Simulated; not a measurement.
# How the vibrations of Ti change with volume

Level of theory: DFT PBE, scalar-relativistic, plane waves, PAW. Cutoff 420 eV, 18×18×10 k-points (Γ-centred), Fermi-Dirac smearing of 0.15 eV. No spin polarisation. Phonons by linear response, acoustic sum rule imposed.

The cell, relaxed at this level:
```yaml
crystal:
  lattice:
    - [2.94052, 0.00000, 0.00000]
    - [-1.47026, 2.54657, 0.00000]
    - [0.00000, 0.00000, 4.66401]
  atoms:
    - { symbol: Ti, position: [0.33333, 0.66667, 0.25000] }
    - { symbol: Ti, position: [0.66667, 0.33333, 0.75000] }
```

In a metal, frequencies depend on the k mesh and the smearing, soft modes most.

Cells at 0.98 and 1.02 times the equilibrium volume were relaxed in shape and atoms as far as symmetry leaves them free; γ = −d ln ν / d ln V, modes matched by rank.

Q: Give the optical frequencies at Γ (cm⁻¹) at the three volumes and the mode Grüneisen parameters.

A:
```json
{"0.98 V": "114", "V": "114", "1.02 V": "115", "γ": "-0.18", "degeneracy": "2"}
{"0.98 V": "208", "V": "196", "1.02 V": "185", "γ": "2.94", "degeneracy": "1"}
```

Q: What pressures hold the two strained cells, and what bulk modulus follows?

A: 2.29 GPa at 0.98 V and -2.09 GPa at 1.02 V, so B = −dP/d ln V ≈ 110 GPa.

Cost: 6 runs of about 4.3 core-minutes in all, on Intel Xeon Platinum 8375C (Ice Lake) (shared hosts).